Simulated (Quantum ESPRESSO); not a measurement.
The system is MnAu.

```
Au Mn
1.0
     3.18872    0.00000    0.00000
     0.00000    3.18872    0.00000
     0.00000    0.00000    3.30986
Au Mn
1 1
Direct
  0.00000 0.00000 0.00000
  0.50000 0.50000 0.50000
```

The cell comes from a database or a generator and needn't be the stable form of this composition.

Base run:

| Quantity | Value |
| --- | --- |
| Program | Quantum ESPRESSO 7.5 |
| Functional | PBEsol |
| Potentials or basis | GBRV 1.5 PBEsol |
| Cutoff | 612 eV |
| Density cutoff | 4898 eV |
| k mesh | 8 × 8 × 8 |
| Occupations | fermi-dirac, width 0.05 eV |
| Spin | collinear spin, ferromagnetic start |
| Starting moments | [0.0, 4.0] μB |
| Hubbard terms | Au d U = 8 eV, Mn d U = 8 eV |

Its results: band gap on the k mesh none (metal or under the smearing width); pressure 12.8 GPa; net moment 4.85 μB per cell; site moments Au +0.01; Mn +4.65 μB.

After a change of settings the same cell gave: band gap on the k mesh none (metal or under the smearing width); pressure -1.4 GPa; net moment 4.46 μB per cell; site moments Au +0.05; Mn +4.28 μB. Which change was it?
A. hubbard terms from Au d U = 8 eV, Mn d U = 8 eV to Au d U = 2 eV, Mn d U = 2 eV
B. hubbard terms from Au d U = 8 eV, Mn d U = 8 eV to none
C. hubbard terms from Au d U = 8 eV, Mn d U = 8 eV to Au d U = 1 eV, Mn d U = 1 eV

A.

Caveats: the U is typed as a test and isn't derived for this compound.

Not every run made on this cell is shown here.

Wall-clock times with 2 atoms in the input: PBEsol single point, 33 s; PBEsol+U single point (7 runs), 34 to 40 s each. They ran on 2 MPI ranks of Arm Neoverse V2. Each time covers all that its run computed. The hosts were shared, so the times are rough.
